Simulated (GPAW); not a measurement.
The system is InGaN2.

```xyz
4
Lattice="3.3993 0.0000 0.0000 -1.6996 2.9439 0.0000 0.0000 0.0000 5.5516" Properties=species:S:1:pos:R:3 pbc="T T T"
In    0.0000    0.0000    5.5427
Ga    1.6996    0.9813    2.7500
N     0.0000    0.0000    3.3433
N     1.6996    0.9813    0.8084
```

The cell comes from a database or a generator and needn't be the stable form of this composition.

Base run:

- Program: GPAW 26.7.0
- Functional: LDA
- Potentials or basis: the program's PAW data sets (release 1.2.1) made for this functional
- Cutoff: 600 eV
- Basis: pw
- k mesh: 7 × 7 × 4
- Occupations: fermi-dirac, width 0.05 eV
- Spin: no spin polarisation

Its results: band gap on the k mesh 0.21 eV, direct; pressure -13.2 GPa; largest force 0.565 eV/Å.

Problem. The run is repeated on the same cell with these changes: cutoff from 600 eV to 800 eV. What comes out?

Solution. Band gap on the k mesh 0.24 eV, direct; pressure -8.4 GPa; largest force 0.572 eV/Å.

Caveats: spin-orbit coupling is left out, which moves the levels of the heavy elements; the cutoff is short for stress and forces, so pressures can be off by a GPa or more (some runs); an odd mesh through Γ misses points on the zone boundary, where band edges often lie (some runs).

Not every run made on this cell is shown here.

Wall time of the runs with 4 atoms in the input: LDA single point, 10 s on one thread of Intel Xeon 6975P-C (Granite Rapids); LDA band structure, 1.9 min on one thread of Arm Neoverse V2. This isn't a like-for-like benchmark. The hosts were shared with other jobs, which can slow a run.
